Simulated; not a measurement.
KPPbS4: which input changes reach the field gradients?

Cell: a COD entry, atoms as given.

```cif
data_KPPbS4
_symmetry_space_group_name_H-M 'Pnma'
_symmetry_Int_Tables_number 62
_cell_length_a 17.0450
_cell_length_b 6.6600
_cell_length_c 6.4730
_cell_angle_alpha 90.000
_cell_angle_beta 90.000
_cell_angle_gamma 90.000
loop_
_atom_site_label
_atom_site_type_symbol
_atom_site_symmetry_multiplicity
_atom_site_Wyckoff_symbol
_atom_site_fract_x
_atom_site_fract_y
_atom_site_fract_z
K K 4 c 0.2908 0.2500 0.4997
P P 4 c 0.0991 0.2500 0.2179
Pb Pb 4 c 0.0203 0.2500 0.7139
S13 S 4 c 0.9800 0.2500 0.1535
S17 S 8 d 0.1240 0.0034 0.3939
S25 S 4 c 0.1650 0.2500 0.9565
```

One atom of each set is listed.

Reference run. All values are calculated (DFT, PBE, plane waves and PAW, scalar-relativistic, 420 eV cutoff, Γ-centred 2×4×5 k-points, Fermi–Dirac smearing 0.02 eV), not measured.

It gives V_zz (10²¹ V/m²) S25 17.36 (η 0.31), Pb 16.59 (η 0.47), K 1.56 (η 0.25), among others. Each of these runs changes the input as listed (caps on SCF iterations aside):

A. kpoints.mp_grid.grid: [2, 4, 5] → [1, 1, 1]
B. basis.ecutwfc: not typed → 800 eV; crystal.symmetry: not typed → {detect: false}

(1) How does each run end, and how far do the gradients move?

Answers

(1) 

```json
{"run": "A", "S25 V_zz (η)": "16.54 (0.37)", "Pb V_zz (η)": "7.93 (0.96)", "K V_zz (η)": "2.28 (0.90)", "largest change of a gradient tensor, all atoms": "19.00", "note": "converged; mesh coarser than the reference's; on Pb the largest value lies along another axis"}
{"run": "B", "S25 V_zz (η)": "17.36 (0.31)", "Pb V_zz (η)": "16.59 (0.47)", "K V_zz (η)": "1.56 (0.25)", "largest change of a gradient tensor, all atoms": "0.01", "note": "converged"}
```

Run A moves them most, on Pb (V_zz from 16.59 to 7.93); against its own size the tensor moves most on P among sites above 0.3 (by 3.00, V_zz from 1.03 to -3.38). Run A holds the Γ point alone as its k-mesh, so its numbers aren't properties of the crystal.

On the reference run: The largest force is 0.3 eV/Å, so the atoms aren't at the calculated equilibrium and relaxing them would move these values. Spin–orbit coupling is left out, which by the program's warning shifts gradients at and beside heavy atoms such as Pb by some per cent, and by up to a factor of two.

Cost: 3 timed runs behind this (inputs of 28 atoms) needed 5.7 s to 2.4 min of wall time each, on 4 threads of Intel Xeon 6975P-C (Granite Rapids). Launch command: `dft run input.yaml --threads 4 --pin off --max-ram 8192MiB --backend cpu --events-out ev --progress --plain --runs-dir out`. The hosts were shared, and the program was a development build.
